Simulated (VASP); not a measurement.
Cu2Te:

```
Te Cu
1.0
     4.30401    0.00000    0.00000
    -2.15201    3.72739    0.00000
     0.00000    0.00000    8.52348
Te Cu
2 4
Cartesian
  0.0000 0.0000 6.2546
  0.0000 0.0000 2.2688
  2.1520 1.2425 7.2283
  0.0000 2.4849 7.2283
  0.0000 2.4849 1.2952
  2.1520 1.2425 1.2952
```

The cell is a database's computed one.

* Program: VASP 6.6.1
* Task: single point
* Functional: PBE
* Potentials or basis: VASP PAW PBE potentials, release 64 (Te, Cu)
* Cutoff: 520 eV
* k mesh: 7 × 7 × 3
* Occupations: fermi-dirac, width 0.05 eV
* Spin: no spin polarisation

On this cell: pressure 0.7 GPa; largest force 0.031 eV/Å; band gap on the k mesh none (metal or under the smearing width).

The same run follows on a disturbed copy (atoms moved at random, drawn with an rms of 0.05 Å):

```xyz
6
Lattice="4.3040 0.0000 0.0000 -2.1520 3.7274 0.0000 0.0000 0.0000 8.5235" Properties=species:S:1:pos:R:3 pbc="T T T"
Te   -0.0143   -0.0144    6.2684
Te    0.0358   -0.0268    2.2579
Cu    2.1468    1.2427    7.2091
Cu   -0.0571    2.4725    7.2008
Cu   -0.0494    2.4853    1.2738
Cu    2.1268    1.2312    1.2916
```

Problem. What does the disturbed cell give?

Solution. The energy (extrapolated to zero smearing) moves by +4.3 meV/atom; pressure 1.0 GPa; largest force 0.359 eV/Å; band gap on the k mesh none (metal or under the smearing width).

Forces on the atoms (eV/Å):
```
Te  -0.104  0.055 -0.171
Te  -0.336  0.110  0.060
Cu  -0.205 -0.099  0.104
Cu   0.299  0.046  0.094
Cu   0.289 -0.130 -0.043
Cu   0.057  0.017 -0.044
```

Stress tensor (GPa, compression positive):
```
 1.03  0.07 -0.27
 0.07  0.91  0.06
-0.27  0.06  1.11
```

Caveats: this functional lacks dispersion, which binds the layers, so the pressure and a relaxed spacing across them are unreliable (some runs).

Cost: of two timed runs behind this (PBE single point; inputs of 6 atoms), the shorter needed 43 s of wall time and the longer 3.2 min, on one MPI rank of Intel Xeon 6975P-C (Granite Rapids). Launch command: `mpirun -np 1 vasp_std > vasp.out`. The hosts were shared with other jobs.
